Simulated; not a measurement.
SrCu2As2:

```
CELL_PARAMETERS angstrom
-2.09277 2.09277 5.41093
2.09277 -2.09277 5.41093
2.09277 2.09277 -5.41093
ATOMIC_POSITIONS crystal
Sr 0.00000 0.00000 0.00000
As 0.37027 0.37027 0.00000
As 0.62973 0.62973 0.00000
Cu 0.75000 0.25000 0.50000
Cu 0.25000 0.75000 0.50000
```

The cell is a database's computed one.

```yaml
Program: an electronic-structure code
Task: relaxation of cell and atoms
Functional: revPBE
Dispersion: D3(BJ)
Potentials_or_basis: built-in PAW
Cutoff: "420 eV (not typed: the program's choice for these potentials)"
k_mesh: 9 × 9 × 9
Occupations: fermi-dirac, width 0.05 eV
Spin: no spin polarisation
```

At the start: volume 18.96 Å³/atom.

Where does the relaxation end?

It ends after 6 steps and the volume is 17.99 Å³/atom (-5.1 %); space group I4/mmm (No. 139, to 0.05 Å).

The path:
```csv
step,energy change (eV),largest force (eV/Å),volume (Å³)
1,0.0000,0.2229,94.79
2,-0.0629,0.2022,89.37
3,-0.0669,0.0236,90.20
4,-0.0672,0.0062,89.99
5,-0.0672,0.0001,89.94
6,-0.0656,0.0001,89.94
```

Final structure:
```
CELL_PARAMETERS angstrom
-2.05381 2.05381 5.33080
2.05381 -2.05381 5.33080
2.05381 2.05381 -5.33080
ATOMIC_POSITIONS crystal
Sr 0.00000 0.00000 0.00000
As 0.37433 0.37433 0.00000
As 0.62567 0.62567 0.00000
Cu 0.75000 0.25000 0.50000
Cu 0.25000 0.75000 0.50000
```

Caveat: the plane-wave basis is chosen anew once the cell has moved, so the energies of steps on either side of that aren't comparable; the PAW data sets come from PBE, with cores solved anew for the run's functional, which leaves a small shift of forces and pressure.

The revPBE+D3(BJ) cell relaxation behind this (5 atoms in its input) took 30 s on 2 threads of Intel Xeon Platinum 8488C (Sapphire Rapids), with a peak memory of 0.61 GiB. Command: `dft run input.yaml --threads 2 --pin off --max-ram 5632MiB --backend cpu --events-out ev --progress --plain --runs-dir out`. The host was shared with other jobs. The program was a development build.
